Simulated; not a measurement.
## Levels of theory for Rb2ZrF6 (P-3m1)

All numbers come from an electronic-structure code. Calculated for a static, non-magnetic cell.

Structure: a 9-atom cell of Rb2ZrF6 started from a crystallographic database, at its r2SCAN minimum. Space group P-3m1 (No. 164), trigonal; conventional cell a = 6.121 Å, c = 4.768 Å, 17.19 Å³ an atom. Rb has 12 F at 2.89–3.14 Å; Zr has 6 F at 2.02 Å; F has 1 Zr at 2.02 Å and 4 Rb at 2.89–3.14 Å.

```
CELL_PARAMETERS angstrom
6.12098 0.00000 0.00000
-3.06049 5.30093 0.00000
0.00000 0.00000 4.76781
ATOMIC_POSITIONS crystal
Rb 0.33333 0.66667 0.69772
Rb 0.66667 0.33333 0.30228
Zr 0.00000 0.00000 0.00000
F 0.15927 0.84073 0.23090
F 0.15927 0.31855 0.23090
F 0.68145 0.84073 0.23090
F 0.84073 0.15927 0.76910
F 0.31855 0.15927 0.76910
F 0.84073 0.68145 0.76910
```

On this one geometry the levels give:

| level | k mesh | gap (eV) | kind | edges | least direct gap (eV) |
| --- | --- | --- | --- | --- | --- |
| PBE+SOC | 6×6×6 | 6.96 | indirect | (0, 0.281, -0.323) → Γ | 6.97 |
| r2SCAN | 6×6×6 | 7.62 | indirect | (0, 0.281, -0.323) → Γ | 7.63 |
| HSE06 | 6×6×4 | 9.14 | indirect | (0, 0.281, -0.323) → Γ | 9.14 |
| PBE0 | 6×6×4 | 9.93 | indirect | (0, 0.281, -0.323) → Γ | 9.94 |

Wave cutoffs: 420 eV, 500 eV (r2SCAN).
Points off the special ones are mesh points or PBE's searched band edges, reused at the other levels. PBE's own run along the path (6.98 eV) came before the search for the edges and missed one, so it isn't listed.

The HSE06 gap is indirect, 9.140 eV (k = (0, 0.281, -0.323) to Γ), below the direct gap of 9.145 eV at Γ. Least and direct gap differ so little that the kind isn't settled.

Direct and least gap lie within 0.04 eV at some levels, so the kind of gap isn't settled.

r2SCAN (ground state on 6×6×4): The clamped-ion dielectric constant comes out as 2.17 along x and y, 2.12 along z. Born charges, averaged over directions: Rb +1.27, Zr +4.35, F -1.15 e.

Only the levels marked +SOC include spin-orbit coupling.

Coordinates of k points refer to the reciprocal vectors of the primitive cell of the runs.

The meshes of the hybrids are coarse, so their gaps aren't converged to the digits shown.

Timing: 8 timed runs behind this (inputs of 9 atoms) took 4.2 s to 2.9 min of wall time each (median 42 s), on 2 threads of AMD EPYC 7R13 (Zen 3), plus one NVIDIA H100 GPU for 3 of the runs. Of these: PBE band structure, 9.6 s on 2 threads; r2SCAN single point, 10 s on 2 threads; r2SCAN relaxation, 42 s on 2 threads; PBE relaxation, 42 s on 2 threads; HSE06 single point, 69 s on one NVIDIA H100 GPU, with 2 threads; PBE0 single point, 2.9 min on one NVIDIA H100 GPU, with 2 threads. This isn't a like-for-like benchmark. The hosts were shared, so the times are rough. The program was a development build.
